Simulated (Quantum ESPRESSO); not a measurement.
Li3ClO:

```
Cl O Li
1.0
     3.90834    0.00000    0.00000
     0.00000    3.90834    0.00000
     0.00000    0.00000    3.90834
Cl O Li
1 1 3
Direct
  0.00000 0.00000 0.00000
  0.50000 0.50000 0.50000
  0.50000 0.50000 0.00000
  0.50000 0.00000 0.50000
  0.00000 0.50000 0.50000
```

The cell comes from a database or a generator and needn't be the stable form of this composition.

Base run:

* Program: Quantum ESPRESSO 7.5
* Functional: PBEsol
* Potentials or basis: GBRV 1.5 PBEsol
* Cutoff: 612 eV
* Density cutoff: 4898 eV
* k mesh: 7 × 7 × 7
* Occupations: fermi-dirac, width 0.05 eV
* Spin: no spin polarisation

Its results: band gap on the k mesh 4.64 eV, indirect (least direct gap 4.87 eV); pressure -2.7 GPa.

**Question.** The run is repeated on the same cell with these changes: functional from PBEsol to LDA; potentials or basis from GBRV 1.5 PBEsol to GBRV 1.5 LDA. What comes out?

**Answer.** Band gap on the k mesh 4.61 eV, indirect (least direct gap 4.77 eV); pressure -5.4 GPa.

Caveats: some levels on the path didn't converge.

Not every run made on this cell is shown here.

Wall times with 5 atoms in the input: PBEsol band structure, 35 s; LDA band structure, 39 s. They ran on 2 MPI ranks of Intel Xeon Platinum 8488C (Sapphire Rapids). The times give a sense of scale, and aren't a controlled comparison. The hosts were shared, so the times are rough.
